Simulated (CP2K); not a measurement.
# BaO: equation of state with PBE

The system is BaO.

```xyz
2
Lattice="3.8891 0.0000 0.0000 1.9445 3.3680 0.0000 1.9445 1.1227 3.1754" Properties=species:S:1:pos:R:3 pbc="T T T"
Ba    0.0000    0.0000    0.0000
O     3.8891    2.2454    1.5877
```

```yaml
Program: CP2K 2026.2
Task: equation of state
Functional: PBE
Potentials_or_basis: POTENTIAL_UZH Ba GTH-PBE-q10, O GTH-PBE-q6; TZVP-MOLOPT-PBE-GTH basis
Density_cutoff: 8163 eV
k_mesh: 8 × 8 × 8
Occupations: fermi-dirac, width 0.05 eV
Spin: no spin polarisation
SCF_solver: diagonalisation with k points
Quickstep_method: GPW
EPS_DEFAULT: 1.0E-10
EPS_SCF: 1.0E-6
MAX_SCF: 100
SCF_GUESS: ATOMIC
k_points_reduced_by_the_point_group: yes
Mesh_centred_on_Gamma: yes
CHOLESKY: OFF
EPS_EIGVAL: 1.0E-7
MIXING_METHOD: BROYDEN_MIXING
MIXING_ALPHA: 0.4
NBUFFER: 8
NGRIDS: 5
Basis_sets: Ba TZVP-MOLOPT-PBE-GTH-q10, O TZVP-MOLOPT-PBE-GTH-q6
Potentials: Ba GTH-PBE-q10 of POTENTIAL_UZH, O GTH-PBE-q6 of POTENTIAL_UZH
ADDED_MOS: "[10]"
REL_CUTOFF_Ry: 60 Ry
MIXING_BETA_1/bohr: 1.5 1/bohr
CUTOFF_of_the_grids: 600 Ry
```

```json
{
  "Equilibrium volume": "22.04 Å³/atom (rough: see the caveat)",
  "Bulk modulus": "68 GPa (rough)"
}
```

Energy against volume, from the lowest point:
| volume (Å³/atom) | energy (meV/atom) |
| --- | --- |
| 19.549 | 74.61 |
| 19.965 | 49.74 |
| 20.381 | 30.56 |
| 20.797 | 16.49 |
| 21.213 | 7.01 |
| 21.629 | 1.65 |
| 22.045 | 0.00 |

All runs of the series together: 22 min on 1 thread of Arm Neoverse N1, with other jobs on the host.

Caveat: the minimum lies near or beyond the end of the volumes run; the basis of atomic orbitals isn't converged, which shifts pressures, moduli and gaps. The run has no spin-orbit coupling, so splittings on Ba are missing.
